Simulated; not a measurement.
## MgTe: ab initio molecular dynamics

Theory: DFT PBEsol, scalar-relativistic, plane waves, PAW. The runs took a 420 eV cutoff, a shifted (0.5, 0.5, 0.5 steps) 2×2×2 mesh and Fermi–Dirac smearing (0.039 eV). The mesh is coarse. Spin–orbit coupling is left out, which matters for the heavy elements here. No spin polarisation.

16 atoms, starting at 1.01 times the perfect crystal's volume (space group Fm-3m, not the usual structure, the cell as given, not relaxed at this level); Langevin thermostat at 450 K (friction 0.02 fs⁻¹), fixed cell; 32 steps of 1.5 fs. The run is short and not equilibrated.

First frame:

```
CELL_PARAMETERS angstrom
-5.96454 -5.96454 0.00000
0.00000 -5.96454 5.96454
-5.96454 0.00000 5.96454
ATOMIC_POSITIONS crystal
Mg 0.50000 0.00000 0.00000
Mg 0.00000 0.00000 0.00000
Mg 0.50000 0.50000 0.00000
Mg 0.00000 0.50000 0.00000
Mg 0.50000 0.00000 0.50000
Mg 0.00000 0.00000 0.50000
Mg 0.50000 0.50000 0.50000
Mg 0.00000 0.50000 0.50000
Te 0.75000 0.25000 0.25000
Te 0.25000 0.25000 0.25000
Te 0.75000 0.75000 0.25000
Te 0.25000 0.75000 0.25000
Te 0.75000 0.25000 0.75000
Te 0.25000 0.25000 0.75000
Te 0.75000 0.75000 0.75000
Te 0.25000 0.75000 0.75000
```

* Mean temperature over the second half: 348 K
* Mean pressure over the second half (kinetic part included): -0.6 GPa
* Mean potential energy above the perfect crystal (as given, at volume ratio 1; its own run had another smearing, without effect beside its gap): 23 meV/atom
* Mean-square drift of Mg from first to last step (mean shift of all atoms removed): 0.02 Å²
* Mean-square drift of Te from first to last step (mean shift of all atoms removed): 0.02 Å²

Pair distribution functions g(r), second half of the run, up to half the cell's height:

| r (Å) | Mg-Te |
| --- | --- |
| 2.65 | 0.0 |
| 2.75 | 0.9 |
| 2.85 | 6.2 |
| 2.95 | 9.9 |
| 3.05 | 6.9 |
| 3.15 | 4.1 |
| 3.25 | 0.5 |
| 3.35 | 0.0 |

Along the run (potential energy from its first value; pressure with the kinetic part):

```csv
t (fs),T (K),ΔE_pot (meV/atom),P (GPa)
0.0,422,0.0,-1.2
1.5,469,0.1,-1.1
3.0,515,0.3,-1.1
4.5,455,0.7,-1.1
6.0,425,1.2,-1.1
7.5,400,1.7,-1.1
9.0,383,2.3,-1.1
10.5,327,3.0,-1.1
12.0,366,3.6,-1.1
13.5,382,4.4,-1.1
15.0,413,5.2,-1.0
16.5,418,6.1,-1.0
18.0,403,7.2,-1.0
19.5,395,8.3,-1.0
21.0,394,9.6,-0.9
22.5,342,11.0,-0.9
24.0,338,12.3,-0.9
25.5,346,13.6,-0.9
27.0,370,15.0,-0.8
28.5,308,16.3,-0.8
30.0,322,17.5,-0.8
31.5,334,18.8,-0.7
33.0,352,20.1,-0.7
34.5,316,21.3,-0.7
36.0,320,22.4,-0.6
37.5,333,23.3,-0.6
39.0,350,24.1,-0.6
40.5,373,24.7,-0.5
42.0,399,25.1,-0.5
43.5,371,25.6,-0.5
45.0,357,26.1,-0.5
46.5,338,26.4,-0.5
48.0,384,26.5,-0.4
```

Cost: 1 run of about 5.6 core-minutes (earlier runs that led there not counted), on Intel Xeon Platinum 8375C (Ice Lake) (shared hosts).